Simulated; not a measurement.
Relaxation path: ZrGe2

DFT, PBE, PAW with the program's default frozen-core files, scalar-relativistic; a Γ-centred 9×9×9 k mesh, Fermi–Dirac smearing of 0.05 eV, no spin polarisation. The run relaxes cell and atoms at a target pressure of 0 GPa.

Command: `dft run input.yaml --threads 2 --pin off --max-ram 5120MiB --backend cpu --events-out ev --progress --plain --runs-dir out` It took 100 s on 2 threads of Intel(R) Xeon(R) 6975P-C (Granite Rapids), on a shared host, peak memory 0.78 GiB.

```yaml
crystal:
  lattice:
    - [1.89465, -7.4875, 0.0]
    - [1.89465, 7.4875, 0.0]
    - [0.0, 0.0, 3.7606]
  atoms:
    - { symbol: Zr, position: [0.894, 0.106, 0.25] }
    - { symbol: Zr, position: [0.106, 0.894, 0.75] }
    - { symbol: Ge, position: [0.25, 0.75, 0.25] }
    - { symbol: Ge, position: [0.75, 0.25, 0.75] }
    - { symbol: Ge, position: [0.559, 0.441, 0.25] }
    - { symbol: Ge, position: [0.441, 0.559, 0.75] }
kpoints:
  mp_grid: { grid: [9, 9, 9] }
scf:
  occupations: { method: fermi_dirac, width: 0.05 }
hamiltonian:
  xc: pbe
  pseudopotentials: { kind: paw }
output:
  forces: true
  stress: true
  eigenvalues: true
  write_density: true
  write_potential: true
  elf: true
  volumetric_format: npy
relax:
  f_tol: 0.005
  max_steps: 50
  cell: {}
```

Each step lists its free energy a cell above the last geometry, the pressure, the cell vectors (Å), and Cartesian positions (Å) with forces (eV/Å).

The first step:

```
step 1  dF = 62.52 meV  P = 4.67 GPa
  cell 1.8946 -7.4875 0.0000  1.8946 7.4875 0.0000  0.0000 0.0000 3.7606
  Zr 1.8946 -5.9002 0.9402   0.0000 -0.2348 0.0000
  Zr 1.8946 5.9002 2.8205   0.0000 0.2348 0.0000
  Ge 1.8946 3.7437 0.9402   0.0000 -0.0327 0.0000
  Ge 1.8946 -3.7437 2.8205   0.0000 0.0327 0.0000
  Ge 1.8946 -0.8835 0.9402   0.0000 -0.0651 0.0000
  Ge 1.8946 0.8835 2.8205   0.0000 0.0651 0.0000
```

Question: Where does the relaxation end, and by which steps?

Answer: After 5 geometries, with conventional a, b, c = 3.843, 15.133, 3.812 Å, at 18.475 Å³/atom (+3.89 % against the start) in space group Cmcm, with a shortest distance of 2.624 Å. The further steps:
```
step 2  dF = 115.30 meV  P = -4.53 GPa  (not accepted)
  cell 1.9411 -7.7964 0.0000  1.9411 7.7964 0.0000  0.0000 0.0000 3.8443
  Zr 1.9411 -6.1893 0.9611   0.0000 0.3978 0.0000
  Zr 1.9411 6.1893 2.8833   0.0000 -0.3978 0.0000
  Ge 1.9411 3.8918 0.9611   0.0000 0.0318 0.0000
  Ge 1.9411 -3.8918 2.8833   0.0000 -0.0318 0.0000
  Ge 1.9411 -0.8835 0.9611   0.0000 -0.2629 0.0000
  Ge 1.9411 0.8835 2.8833   0.0000 0.2629 0.0000
step 3  dF = 0.73 meV  P = -0.40 GPa
  cell 1.9248 -7.5723 0.0000  1.9248 7.5723 0.0000  0.0000 0.0000 3.8163
  Zr 1.9248 -5.9887 0.9541   0.0000 0.0400 0.0000
  Zr 1.9248 5.9887 2.8622   0.0000 -0.0400 0.0000
  Ge 1.9248 3.7826 0.9541   0.0000 0.0017 0.0000
  Ge 1.9248 -3.7826 2.8622   0.0000 -0.0017 0.0000
  Ge 1.9248 -0.9024 0.9541   0.0000 -0.0042 0.0000
  Ge 1.9248 0.9024 2.8622   0.0000 0.0042 0.0000
step 4  dF = 0.01 meV  P = 0.04 GPa
  cell 1.9206 -7.5644 0.0000  1.9206 7.5644 0.0000  0.0000 0.0000 3.8133
  Zr 1.9206 -5.9794 0.9533   0.0000 0.0048 0.0000
  Zr 1.9206 5.9794 2.8600   0.0000 -0.0048 0.0000
  Ge 1.9206 3.7796 0.9533   0.0000 -0.0031 0.0000
  Ge 1.9206 -3.7796 2.8600   0.0000 0.0031 0.0000
  Ge 1.9206 -0.9015 0.9533   0.0000 0.0005 0.0000
  Ge 1.9206 0.9015 2.8600   0.0000 -0.0005 0.0000
step 5  dF = 0.00 meV  P = 0.00 GPa
  cell 1.9217 -7.5667 0.0000  1.9217 7.5667 0.0000  0.0000 0.0000 3.8117
  Zr 1.9217 -5.9805 0.9529   0.0000 -0.0002 0.0000
  Zr 1.9217 5.9805 2.8588   0.0000 0.0002 0.0000
  Ge 1.9217 3.7798 0.9529   0.0000 0.0011 0.0000
  Ge 1.9217 -3.7798 2.8588   0.0000 -0.0011 0.0000
  Ge 1.9217 -0.9018 0.9529   0.0000 0.0013 0.0000
  Ge 1.9217 0.9018 2.8588   0.0000 -0.0013 0.0000
step 6  dF = -0.91 meV  P = 0.01 GPa  (same geometry on a basis chosen anew; earlier energies don't compare to the last digit)
  cell 1.9217 -7.5667 0.0000  1.9217 7.5667 0.0000  0.0000 0.0000 3.8117
  Zr 1.9217 -5.9805 0.9529   0.0000 -0.0002 0.0000
  Zr 1.9217 5.9805 2.8588   0.0000 0.0002 0.0000
  Ge 1.9217 3.7798 0.9529   0.0000 0.0011 0.0000
  Ge 1.9217 -3.7798 2.8588   0.0000 -0.0011 0.0000
  Ge 1.9217 -0.9018 0.9529   0.0000 0.0014 0.0000
  Ge 1.9217 0.9018 2.8588   0.0000 -0.0014 0.0000
```
